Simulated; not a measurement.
## 91Zr nuclear quadrupole resonance in ZrSe2

Cell: a Materials Project structure (computed, not necessarily an observed phase), whose atoms a relaxation with r2SCAN at fixed cell left in place.

```
Zr Se
1.0
     3.81115    0.00000    0.00000
    -1.90558    3.30055    0.00000
     0.00000    0.00000    6.39991
Zr Se
1 2
Cartesian
  0.0000 0.0000 0.0000
  1.9056 1.1002 4.8376
  0.0000 2.2004 1.5623
```

Sites (sets of like atoms) are named by element and the number of their first atom in this list.

All values are calculated (DFT, r2SCAN, plane waves and PAW, scalar-relativistic, 500 eV cutoff, Γ-centred 10×10×5 k-points, Fermi–Dirac smearing 0.01 eV), not measured.

91Zr: I = 5/2, Q = -176.0 mb (year-2017 value). Static lattice, zero field.

(1) At which frequencies do the 91Zr NQR lines lie?

## Answers

(1) For I = 5/2 and η = 0 the lines are 3|C_Q|/20 and twice that; η pulls their ratio below 2.

```
site  atoms  V_zz (10²¹ V/m²)  C_Q (MHz)     η  line frequencies (MHz)
  Zr      1             -1.94       8.25  0.00              1.24, 2.48
```

An axis of threefold or higher order runs through Zr, so V_zz lies along it and η is zero.

Without spin–orbit coupling (the program notes it for Zr) the gradients can shift by some per cent, and by up to a factor of two, as the program warns.

The relaxation (2 steps) took 41 s of wall time (42 s of CPU time) and 0.7 GiB at its peak, on 1 thread of Arm Neoverse V2 (aarch64; 8 cores open to the job, memory cap 3.0 GiB, no GPU), a shared host with a load of 0.5 a core.
